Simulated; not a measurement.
# NaRhO2: from the start to rest

Aim: in NaRhO2, a database structure at a slightly changed volume, relax the atoms in a fixed cell, then read levels, charges and fields where it ends.

Method: DFT, PBE, no spin polarisation, plane waves, PAW.

**1. The cell**

It takes space group R-3m (No. 166, trigonal). Conventional cell: a = 3.124 Å, b = 3.124 Å, c = 15.664 Å, α = 90.00°, β = 90.00°, γ = 120.00°. Around Na (site symmetry -3m) lie 6 O at 2.38 Å. O (site symmetry 3m) has 3 Rh at 2.09 Å and 3 Na at 2.38 Å as nearest neighbours. Around Rh (site symmetry -3m) lie 6 O at 2.09 Å.

Structure file:

```xyz
4
Lattice="3.1242 0.0000 0.0000 -1.5621 2.7057 0.0000 0.0000 -1.8038 5.2212" Properties=species:S:1:pos:R:3 pbc="T T T"
Na    0.0000    0.0000    0.0000
O     0.0000    0.0000    3.6653
O     1.5621    0.9019    1.5559
Rh    1.5621   -0.9019    2.6106
```

It starts from an earlier solution of the starting cell (checkpoint.read).

**2. The relaxation**

input.yaml reads:

```yaml
crystal:
  lattice:
    - [3.12423, 0.0, 0.0]
    - [-1.562115, 2.705665, 0.0]
    - [0.0, -1.803773, 5.221169]
  atoms:
    - { symbol: Na, position: [0.0, 0.0, 0.0] }
    - { symbol: O, position: [0.234, 0.468, 0.702] }
    - { symbol: O, position: [0.766, 0.532, 0.298] }
    - { symbol: Rh, position: [0.5, 0.0, 0.5] }
  symmetry: { tolerance: 0.0003 }
kpoints:
  mp_grid: { grid: [8, 8, 8], shift: [0, 0, 0] }
magnetization:
  spin_polarized: false
scf:
  occupations: { method: fermi_dirac }
  lower_state_search: "off"
hamiltonian:
  pseudopotentials: { kind: paw }
  xc: pbe
basis:
  ecutwfc: 420
  fft_grid_basis: typed
relax:
  max_steps: 80
output:
  forces: true
  stress: true
  eigenvalues: true
  bader: true
  populations: true
  elf: true
  write_potential: true
  volumetric_format: npy
  dos:
    e_range: [-12, 8]
    de: 0.05
    projected: { site_lists: { Na: [Na], O: [O], Rh: [Rh] } }
  write_density: true
checkpoint:
  read: saved_state
```

The run is started by

```
> dft run input.yaml --threads 2 --pin off --max-ram 3584MiB --backend cpu --events-out ev --progress --plain --runs-dir out
```

What it wrote, cut to the lines that bear on the results:

```text
Warning: crystal.lattice misses the space group found at crystal.symmetry.tolerance 3.0e-4 in a digit that the deck types, which is why this is a warning: making the lattice exact moves one of its numbers by a whole unit of that number's last typed decimal, or more. The operation that it [...]
Warning: output.stress: scf.convergence.dr2_threshold = 1e-7 eV (the SCF's general default) is looser than the 4e-10 eV advised for a printed stress (1e-10 eV for each atom of the cell: 4). What an SCF threshold leaves in a stress goes as its square root, and in the free energy as the [...]
Warning: checkpoint.read: basis.xc_grid differs: saved 1, current 2 (points along each axis for each point of the dense box; where the key is left out runs that use forces, runs that use the stress, dielectric runs by a finite field, finite-displacement phonons, runs of [...]
Warning: RAYON_NUM_THREADS=2 ignored (pool sized by the plan → 2); use --threads N
[...]
Pseudopotentials: kind: paw
Pseudopotential: Na, paw, valence charge 9, recommended cutoff 420 eV (normal), Na.paw
Pseudopotential: O, paw, valence charge 6, recommended cutoff 420 eV (normal), O.paw
Pseudopotential: Rh, paw, valence charge 17, recommended cutoff 420 eV (normal), Rh.paw
Functional definition: PBE
[...]
Crystal: 4 atoms, lattice volume = 44.135 Å³
Basis set: ecut = 420 eV, 845 PW (Γ), exchange–correlation on 48×48×80 points (8 copies of the dense FFT grid, shifted against one another)
Bands: 23, of which v1, the nominal top of the filled ones, is band 19 counted from 1 (18 counted from 0)
Symmetry: 12 space group operations
Space group: R-3m (ITA 166), of the structure as read, at distance tolerance 1.1e-3 Å
k-points: 65 of 512
[...]
SCF iter   1: F=—  HF=-9023.716340 eV  |F-HF|=—  |Δ(HF+E_count)|=         —  Δρ=8.93e-4  dr2=3.09e-4  ethr=1.29e-6  ⟨swp⟩=3.0  Hψ=9149  notcnv=0
[...]
relax step   1: F+E_penalty+E_count = -9023.71663119 eV  Δ(F+E_penalty+E_count) = +0.000e0 eV  max|allowed force component| = 2.378e-1 eV/Å  Δτ_max = 0.0000 Å  (6 SCF iters, accepted)
[...]
SCF iter   1: F=—  HF=-9023.720559 eV  |F-HF|=—  |Δ(HF+E_count)|=         —  Δρ=2.62e-3  dr2=1.50e-3  ethr=3.92e-6  ⟨swp⟩=1.0  Hψ=4632  notcnv=0
```

**3. The log goes on**

The log, continued, cut to the lines that bear on the results:

```text
[...]
SCF iter   2: F=—  HF=-9023.720640 eV  |F-HF|=—  |Δ(HF+E_count)|=   8.15e-5  Δρ=2.18e-3  dr2=2.25e-3  ethr=3.92e-6  ⟨swp⟩=2.1  Hψ=2202  notcnv=0
[...]
relax step   2: F+E_penalty+E_count = -9023.72026042 eV  Δ(F+E_penalty+E_count) = -3.629e-3 eV  max|allowed force component| = 7.665e-2 eV/Å  Δτ_max = 0.0115 Å  (5 SCF iters, dr2 threshold 3.54e-6 eV, accepted)
[...]
relax step   3: F+E_penalty+E_count = -9023.72068241 eV  Δ(F+E_penalty+E_count) = -4.220e-4 eV  max|allowed force component| = 3.665e-5 eV/Å  Δτ_max = 0.0055 Å  (5 SCF iters, dr2 threshold 3.67e-7 eV, accepted)
[...]
relax step   4: F+E_penalty+E_count = -9023.72068244 eV  Δ(F+E_penalty+E_count) = -2.063e-8 eV  max|allowed force component| = 1.308e-4 eV/Å  Δτ_max = 0.0000 Å  (2 SCF iters, accepted)
SCF converged after 2 iterations
Free energy (F): -9023.720682 eV
[...]
E sigma→0 (E₀):  -9023.720427 eV
[...]
[... band rows left out ...]
[...]
--- Relaxed structure (4 steps of the walk, 4 accepted, 0 SCFs on fresh bases) ---
  F+E_penalty+E_count = -9023.72068244 eV   max|allowed force component| = 1.308e-4 eV/Å
  atoms:
    - { symbol: Na, position: [5.73228591950827e-26, 1.1464571849387012e-25, 2.0853811202416136e-32] }
    - { symbol: O, position: [0.2329157122787044, 0.4658314245574088, 0.6987471368361129] }
    - { symbol: O, position: [0.7670842877212957, 0.5341685754425913, 0.30125286316388694] }
    - { symbol: Rh, position: [0.5, 0.0, 0.5] }
--- Löwdin populations: 4 sites ---
  site symbol       q [e]
     0     Na      8.2475
     1      O      6.7875
     2      O      6.7875
     3     Rh     16.0475
  spilling = 0.003420 (of n_electrons = 38.000000)
--- Bader charges: 4 sites ---
  site symbol  charge [e]  shift [e]
     0     Na      0.8621     0.0006
     1      O     -1.0224     0.0027
     2      O     -1.0224     0.0027
     3     Rh      1.1826     0.0048
  estimated error of the sums over rays = 5.4e-4 e
```

It took 20 s on 2 threads of Arm Neoverse V2, shared host; peak memory 0.37 GiB.

Step by step:

```
step  energy from step 1 (eV/cell)  largest force component (eV/Å)
   1                        0.0000                          0.2378
   2                       -0.0036                          0.0766
   3                       -0.0041                          0.0000
   4                       -0.0041                          0.0001
```

Step 1 is the start. Step 4 solves the same geometry again.

The largest move, 0.02 Å, is shared by several atoms, O2 among them.

**4. States by energy**

States per cell by energy window, from dos.tsv and pdos.tsv (tetrahedra; eV from the Fermi level):

```
from    to  total   O p  Rh d
-8.0  -7.0   0.95  0.59  0.28
-7.0  -6.0   4.02  2.49  1.35
-6.0  -5.0   2.99  2.15  0.67
-5.0  -4.0   2.38  1.92  0.37
-4.0  -3.0   1.67  1.54  0.07
-3.0  -2.0   0.46  0.06  0.39
-2.0  -1.0   4.25  0.76  3.41
-1.0   0.0   1.29  0.38  0.87
 0.0   1.0   0.46  0.11  0.27
 1.0   2.0   3.54  1.29  2.01
 2.0   3.0   0.03  0.00  0.00
 3.0   4.0   0.14  0.02  0.00
```

On the mesh the valence top lies at -0.72 eV and the conduction bottom at 0.56 eV on this scale.

**5. Charges**

By element, from the tables in the log (a charge is positive for electrons lost): Löwdin charges also hold the electrons that the projection spills.

```
element  atoms  Bader charge (e)  Bader volume (Å³)  Löwdin charge (e)
     Na      1             +0.86                7.8              +0.75
      O      2             -1.02               11.8              -0.79
     Rh      1             +1.18               12.8              +0.95
```

The Löwdin projection spills 0.3 % of the electrons and depends on the orbitals chosen; where it disagrees with Bader's partition, neither is an observable.

**6. Real-space fields**

Maps in the plane spanned by a and b at height 0.000 along c (axes of the input's cell), one cell: a runs left to right (9 points from zero), b bottom to top (9 points), 120° apart. Near the nuclei they are pseudo-fields.

Valence density. Ten steps from '0' (0.03 e/Å³) to '9' (20.80 e/Å³), finer at the low end (step k begins (100^(k/10) - 1)/99 of the way up):
```
851000158
310000135
000000011
000000000
000000000
011000000
353100001
885100015
983000038
```

ELF. Ten even steps from '0' (0.01) to '9' (0.61):
```
791000197
810000189
000100011
000000000
000000000
011000100
898100001
779100019
278000087
```

Atoms within 0.2 Å of the plane, in fractions of a and b: Na at (0.00, 0.00).

Scans along the contacts give these minima of the density:

```
contact  length (Å)  minimum at (fraction)  density (e/Å³)   ELF
 O2–Rh4       2.081                   0.50           0.647  0.15
 Na1–O2       2.393                   0.45           0.120  0.02
```

**7. Summary of results**

| quantity | value |
| --- | --- |
| moves | 2 |
| energy gained | 1.0 meV/atom |
| largest move | 0.02 Å (O) |
| space group (0.01 Å), before / after | R-3m / R-3m |
| pressure left in the fixed cell | 1.8 GPa |
| gap (mesh) | 1.28 eV, indirect |
| least direct gap | 1.33 eV |
| Bader charges | Na +0.86, O -1.02, Rh +1.18 e |

What this shows: In the fixed cell the largest move of an atom is 0.02 Å; the energy fell by 1.0 meV per atom. With 12 symmetry operations imposed, the end may be a saddle point towards distortions that break them. It is gapped: 1.28 eV, with the least direct gap at 1.33 eV; within 0.7 eV of the edges the states project mainly on Rh d (76 %) and O p (22 %) below and Rh d (59 %) and O p (28 %) above. A semilocal functional usually gives too small a gap. By Bader's partition Rh gives up most (+1.18 e) and O takes most (-1.02 e). At the density minimum between Na and O (2.39 Å) the ELF is 0.02 and the density 0.12 e/Å³, a closed-shell (ionic or weak) contact.

Limits of this run: the SCF threshold is loose for a stress.
